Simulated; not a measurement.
## How far is PAW off for NbIr?

```
Nb Ir
1.0
     2.84800   -0.02136    0.00000
    -0.02136    2.84800    0.00000
     0.00000    0.00000    3.86300
Nb Ir
1 1
Cartesian
  1.4133 1.4133 1.9315
  0.0000 0.0000 0.0000
```

Atom numbers follow the list: Nb1, Ir2.

The geometry is COD entry 2310164, unchecked; take it as a test cell. The listed cell was then made from it by scaling, straining or moving an atom.

No spin–orbit coupling, which matters for the heavy atoms here.

Levels of theory: DFT, PBE, PAW with the program's default frozen-core files, scalar-relativistic; DFT, PBE, all-electron LAPW, scalar-relativistic.

For PAW: a Γ-centred 14×14×11 k mesh, Fermi–Dirac smearing of 0.08 eV, cutoff 420 eV, no spin polarisation. LAPW targets a basis error of 0.5 meV/atom. The runs share mesh, smearing and spin set-up. Plane-wave (PAW) pressures include the program's estimate of the Pulay term.

Stress and pressure are positive in compression.

The change that made this cell: xy engineering shear strain of -1.5 %.

PAW results:

| quantity | PAW |
| --- | --- |
| pressure (GPa) | 6.81 |
| stress xx (GPa) | 6.65 |
| stress zz (GPa) | 7.13 |
| stress xy (GPa) | 0.84 |

(1) What does LAPW (all electrons) give for the same quantities?

## Answers

(1) 
```
       quantity  LAPW
 pressure (GPa)  6.80
stress xx (GPa)  6.64
stress zz (GPa)  7.12
stress xy (GPa)  0.84
```

Of two timed runs behind this (inputs of 2 atoms), the shorter needed 7.7 s of wall time and the longer 20 min, on one thread (processor not recorded). The program was a development build.
